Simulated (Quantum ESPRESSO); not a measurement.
# LaSi2 (I4_1/amd) in Quantum ESPRESSO: further runs, part 2 of 2

Quantum ESPRESSO 7.5. The steps go on from the part before.

## 10. Band structure, LDA

Contents of pw.in:

```
&CONTROL
  calculation = 'scf'
  prefix = 'pwscf'
  outdir = './tmp'
  pseudo_dir = './pseudo'
  tprnfor = .true.
  tstress = .true.
  disk_io = 'low'
/
&SYSTEM
  ibrav = 0
  celldm(1) = 8
  nat = 6
  ntyp = 2
  ecutwfc = 45
  ecutrho = 360
  nbnd = 27
  occupations = 'smearing'
  smearing = 'fd'
  degauss = 0.00367493
/
&ELECTRONS
  conv_thr = 1.2d-09
  electron_maxstep = 120
  mixing_beta = 0.5
/
ATOMIC_SPECIES
La   138.9055 la_lda_v1.uspp.F.UPF
Si    28.0850 si_lda_v1.uspp.F.UPF
CELL_PARAMETERS alat
 -0.5056198462202   0.5056198462202   1.6239833883503
  0.5056198462202  -0.5056198462202   1.6239833883503
  0.5056198462202   0.5056198462202  -1.6239833883503
ATOMIC_POSITIONS crystal
La     0.7500000000    0.2500000000    0.5000000000
La     0.0000000000    0.0000000000    0.0000000000
Si     0.5840000000    0.5840000000    0.0000000000
Si     0.3340000000    0.8340000000    0.5000000000
Si     0.1660000000    0.6660000000    0.5000000000
Si     0.4160000000    0.4160000000    0.0000000000
K_POINTS automatic
9 9 9 0 0 0
```

Contents of bands.in:

```
&CONTROL
  calculation = 'bands'
  prefix = 'pwscf'
  outdir = './tmp'
  pseudo_dir = './pseudo'
  disk_io = 'low'
  verbosity = 'high'
/
&SYSTEM
  ibrav = 0
  celldm(1) = 8
  nat = 6
  ntyp = 2
  ecutwfc = 45
  ecutrho = 360
  nbnd = 27
  occupations = 'smearing'
  smearing = 'fd'
  degauss = 0.00367493
/
&ELECTRONS
  conv_thr = 1d-08
  electron_maxstep = 120
  mixing_beta = 0.5
  diago_full_acc = .true.
  startingwfc = 'random'
/
ATOMIC_SPECIES
La   138.9055 la_lda_v1.uspp.F.UPF
Si    28.0850 si_lda_v1.uspp.F.UPF
CELL_PARAMETERS alat
 -0.5056198462202   0.5056198462202   1.6239833883503
  0.5056198462202  -0.5056198462202   1.6239833883503
  0.5056198462202   0.5056198462202  -1.6239833883503
ATOMIC_POSITIONS crystal
La     0.7500000000    0.2500000000    0.5000000000
La     0.0000000000    0.0000000000    0.0000000000
Si     0.5840000000    0.5840000000    0.0000000000
Si     0.3340000000    0.8340000000    0.5000000000
Si     0.1660000000    0.6660000000    0.5000000000
Si     0.4160000000    0.4160000000    0.0000000000
K_POINTS crystal
60
 0.0000000000  0.0000000000  0.0000000000 1
-0.0555555556  0.0555555556  0.0000000000 1
-0.1111111111  0.1111111111  0.0000000000 1
-0.1666666667  0.1666666667  0.0000000000 1
-0.2222222222  0.2222222222  0.0000000000 1
-0.2777777778  0.2777777778  0.0000000000 1
-0.3333333333  0.3333333333  0.0000000000 1
-0.3888888889  0.3888888889  0.0000000000 1
-0.4444444444  0.4444444444  0.0000000000 1
-0.5000000000  0.5000000000  0.0000000000 1
-0.5000000000  0.5000000000 -0.0484679960 1
-0.4623723330  0.4623723330 -0.0860956630 1
-0.4247446660  0.4247446660 -0.1237233300 1
-0.3871169990  0.3871169990 -0.1613509970 1
-0.3494893320  0.3494893320 -0.1989786640 1
-0.3118616650  0.3118616650 -0.2366063310 1
-0.2742339980  0.2742339980 -0.2742339980 1
-0.2350577126  0.2350577126 -0.2350577126 1
-0.1958814272  0.1958814272 -0.1958814272 1
-0.1567051417  0.1567051417 -0.1567051417 1
-0.1175288563  0.1175288563 -0.1175288563 1
-0.0783525709  0.0783525709 -0.0783525709 1
-0.0391762854  0.0391762854 -0.0391762854 1
 0.0000000000  0.0000000000  0.0000000000 1
 0.1250000000  0.1250000000 -0.1250000000 1
 0.2500000000  0.2500000000 -0.2500000000 1
 0.3750000000  0.3750000000 -0.3750000000 1
 0.5000000000  0.5000000000 -0.5000000000 1
 0.4623723330  0.5376276670 -0.5376276670 1
 0.4247446660  0.5752553340 -0.5752553340 1
 0.3871169990  0.6128830010 -0.6128830010 1
 0.3494893320  0.6505106680 -0.6505106680 1
 0.3118616650  0.6881383350 -0.6881383350 1
 0.2742339980  0.7257660020 -0.7257660020 1
 0.1371169990  0.6128830010 -0.6128830010 1
 0.0000000000  0.5000000000 -0.5000000000 1
-0.0312500000  0.5312500000 -0.4687500000 1
-0.0625000000  0.5625000000 -0.4375000000 1
-0.0937500000  0.5937500000 -0.4062500000 1
-0.1250000000  0.6250000000 -0.3750000000 1
-0.1562500000  0.6562500000 -0.3437500000 1
-0.1875000000  0.6875000000 -0.3125000000 1
-0.2187500000  0.7187500000 -0.2812500000 1
-0.2500000000  0.7500000000 -0.2500000000 1
-0.1007660020  0.8507660020 -0.3750000000 1
 0.0484679960  0.9515320040 -0.5000000000 1
 0.0895163600  0.9104836400 -0.5000000000 1
 0.1305647240  0.8694352760 -0.5000000000 1
 0.1716130880  0.8283869120 -0.5000000000 1
 0.2126614520  0.7873385480 -0.5000000000 1
 0.2537098160  0.7462901840 -0.5000000000 1
 0.2947581800  0.7052418200 -0.5000000000 1
 0.3358065440  0.6641934560 -0.5000000000 1
 0.3768549080  0.6231450920 -0.5000000000 1
 0.4179032720  0.5820967280 -0.5000000000 1
 0.4589516360  0.5410483640 -0.5000000000 1
 0.5000000000  0.5000000000 -0.5000000000 1
-0.5000000000  0.5000000000  0.0000000000 1
-0.3750000000  0.6250000000 -0.1250000000 1
-0.2500000000  0.7500000000 -0.2500000000 1
```

Potentials or basis: GBRV 1.5 LDA.

The run is started by

```console
> OMP_NUM_THREADS=1 mpirun -n 2 pw.x -nk 2 -in pw.in > pw.out
> OMP_NUM_THREADS=1 mpirun -n 2 pw.x -nk 2 -in bands.in > bands.out
```

pw.out:

```text
This program is part of the open-source Quantum ESPRESSO suite
     for quantum simulation of materials; please cite
         "P. Giannozzi et al., J. Phys.:Condens. Matter 21 395502 (2009);
         "P. Giannozzi et al., J. Phys.:Condens. Matter 29 465901 (2017);
         "P. Giannozzi et al., J. Chem. Phys. 152 154105 (2020);
     in publications or presentations arising from this work. More details at

     Message from routine setup:
     using ibrav=0 with symmetry is DISCOURAGED, use correct ibrav instead

     K-points division:     npool     =       2
     Subspace diagonalization in iterative solution of the eigenvalue problem:
     a serial algorithm will be used

     G-vector sticks info
     --------------------
     sticks:   dense  smooth     PW     G-vecs:    dense   smooth      PW
     Sum        4241    2131    651                98019    34695    5975

     Using Slab Decomposition

     bravais-lattice index     =            0
     lattice parameter (alat)  =       8.0000  a.u.
     unit-cell volume          =     850.2757 (a.u.)^3
     number of atoms/cell      =            6
     number of atomic types    =            2
     number of electrons       =        38.00
     number of Kohn-Sham states=           27
     kinetic-energy cutoff     =      45.0000  Ry
     charge density cutoff     =     360.0000  Ry
     scf convergence threshold =      1.2E-09
     mixing beta               =       0.5000
     number of iterations used =            8  plain     mixing
     Exchange-correlation= SLA  PZ   NOGX NOGC
                           (   1   1   0   0   0   0   0)

     celldm(1)=   8.000000  celldm(2)=   0.000000  celldm(3)=   0.000000
     celldm(4)=   0.000000  celldm(5)=   0.000000  celldm(6)=   0.000000

     crystal axes: (cart. coord. in units of alat)
               a(1) = (  -0.505620   0.505620   1.623983 )
               a(2) = (   0.505620  -0.505620   1.623983 )
               a(3) = (   0.505620   0.505620  -1.623983 )

     reciprocal axes: (cart. coord. in units 2 pi/alat)
               b(1) = ( -0.000000  0.988885  0.307885 )
               b(2) = (  0.988885 -0.000000  0.307885 )
               b(3) = (  0.988885  0.988885  0.000000 )

[... 42 lines left out ...]
         3        Si     tau(   3) = (  -0.0000000  -0.0000000   1.8968126  )
         4        Si     tau(   4) = (   0.5056198   0.0000000   1.0848209  )
         5        Si     tau(   5) = (   0.5056198   0.0000000   0.5391625  )
         6        Si     tau(   6) = (   0.0000000   0.0000000   1.3511542  )

     number of k points=    75  Fermi-Dirac smearing, width (Ry)=  0.0037
                       cart. coord. in units 2pi/alat
        k(    1) = (   0.0000000   0.0000000   0.0000000), wk =   0.0027435
        k(    2) = (   0.1098761   0.1098761   0.0000000), wk =   0.0109739
        k(    3) = (   0.2197523   0.2197523   0.0000000), wk =   0.0109739
        k(    4) = (   0.3296284   0.3296284   0.0000000), wk =   0.0109739
        k(    5) = (   0.4395045   0.4395045   0.0000000), wk =   0.0109739
        k(    6) = (   0.1098761  -0.0000000   0.0342094), wk =   0.0219479
[... 67 lines left out ...]
        k(   74) = (  -0.0000000  -0.0000000   0.2736755), wk =   0.0054870
        k(   75) = (   0.0000000   0.8790091  -0.0000000), wk =   0.0109739

     Dense  grid:    98019 G-vectors     FFT dimensions: (  96,  96,  90)

     Smooth grid:    34695 G-vectors     FFT dimensions: (  64,  64,  64)

     Initial potential from superposition of free atoms

     starting charge      37.9403, renormalised to      38.0000

     negative rho (up, down):  1.665E-01 0.000E+00
     Starting wfcs are   56 randomized atomic wfcs

     Self-consistent Calculation

     iteration #  1     ecut=    45.00 Ry     beta= 0.50
     Davidson diagonalization with overlap
     ethr =  1.00E-02,  avg # of iterations =  2.0

     Threshold (ethr) on eigenvalues was too large:
     Diagonalizing with lowered threshold

     Davidson diagonalization with overlap
     ethr =  8.15E-05,  avg # of iterations =  7.2

     negative rho (up, down):  1.407E-01 0.000E+00
[... 73 lines left out ...]
     iteration #  9     ecut=    45.00 Ry     beta= 0.50
     Davidson diagonalization with overlap
     ethr =  1.84E-11,  avg # of iterations =  5.0

     negative rho (up, down):  1.158E-01 0.000E+00

     End of self-consistent calculation

          k = 0.0000 0.0000 0.0000 (  4339 PWs)   bands (ev):

   -21.3616 -21.3010  -5.5447  -4.9937  -4.9937  -4.9705  -4.9705  -4.7966
    -0.2044   2.6103   2.8646   7.6429   7.6429   8.4298   8.4658   8.9113
     8.9113  10.2958  10.4071  11.3358  11.9071  12.4267  12.4267  12.5101
    12.5571  12.5571  13.3122
[... 514 lines left out ...]
   -21.3303 -21.3287  -5.2501  -5.1977  -5.0703  -5.0567  -4.9333  -4.8942
     0.7785   0.8037   5.3241   5.6041   7.2769   7.6436   8.6715   8.8141
     8.9689   9.6155  10.8897  10.9670  12.3528  12.4303  12.9854  13.1515
    13.2058  13.4011  13.4543

     the Fermi energy is    11.2095 ev

!    total energy              =    -243.26257243 Ry
     estimated scf accuracy    <          2.1E-10 Ry
     smearing contrib. (-TS)   =      -0.00199816 Ry
     internal energy E=F+TS    =    -243.26057427 Ry

     The total energy is F=E-TS. E is the sum of the following terms:
     one-electron contribution =       9.96648019 Ry
     hartree contribution      =      14.71578984 Ry
     xc contribution           =    -115.39808006 Ry
     ewald contribution        =    -152.54476425 Ry

     convergence has been achieved in   9 iterations

     negative rho (up, down):  1.158E-01 0.000E+00

     Forces acting on atoms (cartesian axes, Ry/au):

     atom    1 type  1   force =     0.00000000   -0.00000000    0.00000000
     atom    2 type  1   force =    -0.00000000    0.00000000   -0.00000000
     atom    3 type  2   force =     0.00000000    0.00000000    0.01014840
     atom    4 type  2   force =     0.00000000    0.00000000    0.01014840
     atom    5 type  2   force =    -0.00000000   -0.00000000   -0.01014840
     atom    6 type  2   force =    -0.00000000   -0.00000000   -0.01014840

     Total force =     0.020297     Total SCF correction =     0.000005

     Computing stress (Cartesian axis) and pressure

     negative rho (up, down):  1.158E-01 0.000E+00
          total   stress  (Ry/bohr**3)                   (kbar)     P=      -14.59
  -0.00011425  -0.00000000  -0.00000000          -16.81       -0.00       -0.00
  -0.00000000  -0.00011425  -0.00000000           -0.00      -16.81       -0.00
  -0.00000000  -0.00000000  -0.00006896           -0.00       -0.00      -10.14

=------------------------------------------------------------------------------=
   JOB DONE.
=------------------------------------------------------------------------------=
```

Run time: 8.2 min. Hardware: 2 MPI ranks of Intel Xeon Platinum 8488C (Sapphire Rapids), shared host; peak memory 1.3 GiB.

Results:

```yaml
Free_energy: -3309.7559 eV
Pressure: -1.5 GPa
Largest_force: 0.261 eV/Å
Band_gap_on_the_k_mesh: none (metal or under the smearing width)
```

Forces in eV/Å, atoms in the order of the input:
```
La   0.000  0.000  0.000
La   0.000  0.000  0.000
Si   0.000  0.000  0.261
Si   0.000  0.000  0.261
Si   0.000  0.000 -0.261
Si   0.000  0.000 -0.261
```

Stress tensor (GPa, compression positive):
```
-1.68  0.00  0.00
 0.00 -1.68  0.00
 0.00  0.00 -1.01
```

Levels at the corners of the path, in eV from the Fermi level:
```tsv
point	band 16	band 17	band 18	band 19	band 20	band 21	band 22	band 23
Γ	-2.30	-2.30	-0.91	-0.80	0.13	0.70	1.22	1.22
X	-2.80	-1.85	-1.85	0.77	0.77	1.88	1.88	2.34
Y	-2.78	-1.89	-1.89	0.73	0.73	1.88	1.88	2.30
S	-2.49	-2.04	-1.42	-0.84	0.16	0.94	1.40	1.49
Γ	-2.30	-2.30	-0.91	-0.80	0.13	0.70	1.22	1.22
Z	-2.40	-2.35	-2.35	0.25	0.25	1.05	1.05	1.69
S1	-2.49	-2.04	-1.42	-0.84	0.16	0.94	1.40	1.49
N	-2.19	-1.60	-1.01	-0.94	-0.73	0.62	1.29	1.92
P	-2.80	-1.84	-1.84	0.64	0.64	2.08	2.08	2.28
Y1	-2.78	-1.89	-1.89	0.73	0.73	1.88	1.88	2.30
Z	-2.40	-2.35	-2.35	0.25	0.25	1.05	1.05	1.69
X	-2.80	-1.85	-1.85	0.77	0.77	1.88	1.88	2.34
P	-2.80	-1.84	-1.84	0.64	0.64	2.08	2.08	2.28
```

Caveat: some levels on the path didn't converge; spin-orbit coupling is left out, which moves the levels of the heavy elements.
